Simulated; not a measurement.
## Two states of CuAgO$_{2}$

```xyz
8
Lattice="5.8081 0.0000 0.0000 0.0000 2.7786 0.0000 -1.8700 0.0000 5.7194" Properties=species:S:1:pos:R:3 pbc="T T T"
O     1.0585    1.4004    2.0367
O     3.8146    0.0111    0.8230
O     2.8795    1.3782    3.6827
O     0.1235    2.7675    4.8963
Cu    1.9690    0.0000    2.8597
Cu    2.9040    1.3893    0.0000
Ag    0.0000    0.0000    0.0000
Ag   -0.9350    1.3893    2.8597
```

Level: r2SCAN, with U = 6.65 eV and J = 0.64 eV on Cu d (all-electron-ortho-atomic projectors); 500 eV; 3×6×3 Γ-centred mesh; fermi-dirac occupations (width 0.1 eV); the program, fixed geometry.

State A: Cu5 up, Cu6 down (collinear spin). State B: Cu5 down, Cu6 down (collinear spin).

Task: Which state is lower, and how do they differ?

Result: State B is lower by 1.4 meV an atom at zero smearing. So small a gap isn't resolved on this mesh where a state is a metal.

```tsv
state	free energy (meV/atom)	largest moment in a small sphere (μB)	net moment (μB/cell)	gap on mesh (eV)	pressure (GPa)	largest force (eV/Å)
A	1.9	0.46	0.00	metal	4.8	1.08
B	0.0	0.46	0.15	metal	5.0	1.07
```

Origin: a database entry at a rescaled volume. Caveats: the k mesh is coarse if the cell is a metal.

Run times: two timed runs behind this (inputs of 8 atoms) took 3.4 min of wall time each, on one thread (processor not recorded). The program was a development build.
